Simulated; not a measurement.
Input and command of a calculation (plane waves; scalar-relativistic PAW potentials unless the input names others):

```yaml
crystal:
  lattice:
    - [1.538122381, 0.8880353707, 5.1454838377]
    - [-1.538122381, 0.8880353707, 5.1454838377]
    - [0.0, -1.7760707415, 5.1454838377]
  atoms:
    - { symbol: Na, position: [0.5, 0.5, 0.5] }
    - { symbol: Sc, position: [0.0, 0.0, 0.0] }
    - { symbol: O, position: [0.2618590153, 0.2618590153, 0.2618590153] }
    - { symbol: O, position: [0.7381409847, 0.7381409847, 0.7381409847] }
basis:
  ecutwfc: 420
kpoints:
  mp_grid: { grid: [9, 9, 9] }
  KSPACING: 400
hamiltonian:
  xc: pbe
scf:
  occupations: { method: gaussian, width: 0.02 }
  max_iter: 100
output:
  forces: true
  eigenvalues: true
  stress: true
```

```bash
dft run input.yaml --threads 1 --pin off --max-ram 2560MiB --backend cpu --events-out ev --progress --plain --runs-dir out
```

Problem. What will the program do with this input?

Solution. The program refuses it, because of a keyword of another program (kpoints.KSPACING: not typed → 400). Without that key it is accepted.

Abridged log:
```
Error: YAML parse error: error: line 15 column 3: unknown field `KSPACING`, expected one of mp_grid, list, band_path, initial_grid, further_shifts
  --> <input>:15:3
   |
13 | kpoints:
14 |   mp_grid: { grid: [9, 9, 9] }
15 |   KSPACING: 400
   |   ^ unknown field `KSPACING`, expected one of mp_grid, list, band_path, initial_grid, further_shifts
16 | hamiltonian:
17 |   xc: pbe
   |
```